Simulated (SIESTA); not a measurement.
SiO2:

```
CELL_PARAMETERS angstrom
5.06109 0.00000 0.00000
-2.53054 4.38303 0.00000
0.00000 0.00000 5.54050
ATOMIC_POSITIONS crystal
Si 0.50000 0.00000 0.00000
Si 0.50000 0.50000 0.33333
Si 0.00000 0.50000 0.66667
O 0.41726 0.20863 0.16667
O 0.20863 0.41726 0.50000
O 0.79137 0.20863 0.83333
O 0.58274 0.79137 0.16667
O 0.79137 0.58274 0.50000
O 0.20863 0.79137 0.83333
```

The cell comes from a database or a generator and needn't be the stable form of this composition.

| Property | Result |
| --- | --- |
| Program | SIESTA 5.4.2 |
| Task | relaxation of cell and atoms |
| Functional | PBE |
| Potentials or basis | PseudoDojo 0.4 stringent (PBE files) |
| Basis | DZP (energy shift 0.003 Ry) |
| Grid cutoff | 800 Ry |
| Energy shift | 0.003 Ry |
| k mesh | 5 × 5 × 4 |
| Occupations | fermi-dirac, width 0.05 eV |
| Spin | no spin polarisation |

At the start: pressure 7.6 GPa; volume 13.66 Å³/atom.

Problem. Where does the relaxation end?

Solution. Over 8 steps the energy falls by 17.8 meV/atom and the volume is 14.09 Å³/atom (+3.2 %); space group P6_222 (No. 180, to 0.05 Å).

The path:
```csv
step,energy change (eV),largest force (eV/Å),pressure (GPa),volume (Å³)
1,0.0000,0.6100,7.62,122.90
2,-0.0458,0.4995,6.49,123.28
3,-0.1526,0.0402,1.33,125.25
4,-0.1534,0.0535,1.13,125.38
5,-0.1566,0.0782,0.35,126.00
6,-0.1590,0.0628,-0.10,126.53
7,-0.1602,0.0217,-0.17,126.84
8,-0.1604,0.0034,-0.05,126.82
```

Final structure:
```yaml
crystal:
  lattice:
    - [5.11368, 0.00002, 0.00000]
    - [-2.55682, 4.42859, 0.00000]
    - [0.00000, 0.00000, 5.59992]
  atoms:
    - { symbol: Si, position: [0.50000, 0.00000, 0.00000] }
    - { symbol: Si, position: [0.50000, 0.50000, 0.33333] }
    - { symbol: Si, position: [0.00000, 0.50000, 0.66667] }
    - { symbol: O, position: [0.40838, 0.20419, 0.16667] }
    - { symbol: O, position: [0.20419, 0.40838, 0.50000] }
    - { symbol: O, position: [0.79581, 0.20419, 0.83333] }
    - { symbol: O, position: [0.59162, 0.79581, 0.16667] }
    - { symbol: O, position: [0.79581, 0.59162, 0.50000] }
    - { symbol: O, position: [0.20419, 0.79581, 0.83333] }
```

Caveat: the basis of atomic orbitals isn't converged, which shifts pressures, moduli and gaps.

Timing: the PBE cell relaxation behind this (9 atoms in its input) needed 6.9 min of wall time on one thread of Intel Xeon 6975P-C (Granite Rapids). The host was shared with other jobs.
